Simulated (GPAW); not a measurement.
Set up this calculation in GPAW 26.7.0, as an ASE script.

* Task: dielectric tensor
* Functional: PBE
* Potentials or basis: GPAW PAW data sets (gpaw-data 1.2.1)
* Cutoff: 550 eV
* Basis: pw
* k mesh: 5 × 5 × 5
* Occupations: fermi-dirac, width 0.001 eV
* Spin: no spin polarisation
* Response ecut: 80 eV
* Maxiter: 150
* Response k mesh: 9 × 9 × 9
* Response bands: 76
* Kernels: ["RPA"]
* Coarser k mesh: 9 × 9 × 9

Crystal: Cu2O (Cuprite).

```
CELL_PARAMETERS angstrom
4.23141 0.00000 0.00000
0.00000 4.23141 0.00000
0.00000 0.00000 4.23141
ATOMIC_POSITIONS crystal
Cu 0.75000 0.25000 0.75000
Cu 0.75000 0.75000 0.25000
Cu 0.25000 0.75000 0.75000
Cu 0.25000 0.25000 0.25000
O 0.50000 0.50000 0.50000
O 0.00000 0.00000 0.00000
```

The input as run:

run.py

```python
import numpy as np
from ase import Atoms
from ase.dft.bandgap import bandgap
from ase.io import write
from gpaw import GPAW, PW
from gpaw.response.df import DielectricFunction

atoms = Atoms(['Cu', 'Cu', 'Cu', 'Cu', 'O', 'O'],
              cell=[[4.2314085345, 0.0, 0.0],
                    [0.0, 4.2314085345, 0.0],
                    [0.0, 0.0, 4.2314085345]],
              scaled_positions=[[0.75, 0.25, 0.75],
                                [0.75, 0.75, 0.25],
                                [0.25, 0.75, 0.75],
                                [0.25, 0.25, 0.25],
                                [0.5, 0.5, 0.5],
                                [0.0, 0.0, 0.0]],
              pbc=True)

calc = GPAW(mode=PW(550),
            xc='PBE',
            kpts={'size': (5, 5, 5), 'gamma': True},
            occupations={'name': 'fermi-dirac', 'width': 0.001},
            nbands=51,
            convergence={'density': 1e-06},
            maxiter=150,
            txt='gpaw.txt')
atoms.calc = calc
energy = atoms.get_potential_energy()
calc.write('gs.gpw')
write('result.traj', atoms)
print(f'Energy: {energy:.6f} eV')
print('Fermi level:', round(calc.get_fermi_level(), 4), 'eV')
print(f'Gap: {bandgap(calc)[0]:.4f} eV, direct: {bandgap(calc, direct=True)[0]:.4f} eV')

for size in [(9, 9, 9)]:
    name = 'x'.join(str(n) for n in size)
    dense = calc.fixed_density(kpts={'size': size, 'gamma': True},
                               nbands=82, convergence={'bands': 76, 'eigenstates': 1e-7},
                               update_fermi_level=True, txt=f'dense-{name}.txt')
    dense.write(f'{name}.gpw', mode='all')
    df = DielectricFunction(f'{name}.gpw', frequencies=np.array([0.0]), hilbert=False, eta=0.001,
                            ecut=80, nbands=76, intraband=False, txt=f'df-{name}.txt')
    for xc in ['RPA']:
        for direction in ['x', 'y', 'z', [0, 1, 1], [1, 0, 1], [1, 1, 0]]:
            e0, e = df.get_macroscopic_dielectric_constant(xc=xc, direction=direction)
            print(f'{name} {xc} {direction}: {e0:.4f} without, {e:.4f} with local fields')
```

Potentials or basis: GPAW PAW data sets (gpaw-data 1.2.1), pw.

Run with:

```bash
$ OMP_NUM_THREADS=1 python run.py
```

It gave:

* Band gap on the k mesh: 0.59 eV, direct
* Electronic dielectric tensor (diagonal): 9.12

Caveat: the gap is small at this level, which inflates the dielectric constant; the long-wavelength limit can be off by several per cent where d states take part; an odd mesh through Γ misses points on the zone boundary, where band edges often lie.

Wall time 4.5 min on 1 thread of Arm Neoverse V1, on a shared host, peak memory 0.46 GiB.
